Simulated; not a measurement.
The system is YbNi2.

```xyz
6
Lattice="0.0000 3.5495 3.5495 3.5495 0.0000 3.5495 3.5495 3.5495 0.0000" Properties=species:S:1:pos:R:3 pbc="T T T"
Yb    5.3243    5.3243    5.3243
Yb    3.5495    3.5495    3.5495
Ni    2.6621    0.8874    2.6621
Ni    2.6621    2.6621    0.8874
Ni    0.8874    2.6621    2.6621
Ni    0.8874    0.8874    0.8874
```

Base run:

| Property | Result |
| --- | --- |
| Program | unnamed code |
| Functional | PBE |
| Potentials or basis | built-in PAW |
| Cutoff | 420 eV (not typed: the program's choice for these potentials) |
| k mesh | 6 × 6 × 6 |
| Occupations | fermi-dirac, width 0.05 eV |
| Spin | collinear spin, ferromagnetic start |
| Starting moments | [1.25, 1.25, 1.25, 1.25, 1.25, 1.25] μB |
| Fixed moment | 7.5 μB |

Its results: pressure 9.2 GPa; site moments Yb +0.87; Ni +1.14 μB.

**Question.** After a change of settings the same cell gave: pressure 2.2 GPa; site moments Yb +0.24; Ni +0.27 μB. Which change was it?
A. fixed moment from 7.5 μB to 9 μB; moments at the start from [1.25, 1.25, 1.25, 1.25, 1.25, 1.25] to [1.5, 1.5, 1.5, 1.5, 1.5, 1.5]
B. fixed moment from 7.5 μB to 12 μB; moments at the start from [1.25, 1.25, 1.25, 1.25, 1.25, 1.25] to [2.0, 2.0, 2.0, 2.0, 2.0, 2.0]
C. fixed moment from 7.5 μB to 1.5 μB; moments at the start from [1.25, 1.25, 1.25, 1.25, 1.25, 1.25] to [0.25, 0.25, 0.25, 0.25, 0.25, 0.25]
D. fixed moment from 7.5 μB to 6 μB; moments at the start from [1.25, 1.25, 1.25, 1.25, 1.25, 1.25] to [1.0, 1.0, 1.0, 1.0, 1.0, 1.0]

**Answer.** C.

Caveats: the total moment is fixed, so each spin has its own Fermi level; the thresholds are loose for stress.

Timing: 7 timed runs behind this (PBE single point; inputs of 6 atoms) needed 18 to 26 s of wall time each (median 21 s), on 2 threads of Arm Neoverse V1. Launch command: `dft run input.yaml --threads 2 --pin off --max-ram 5632MiB --backend cpu --events-out ev --progress --plain --runs-dir out`. The hosts were shared, so the times are rough. The program was a development build.
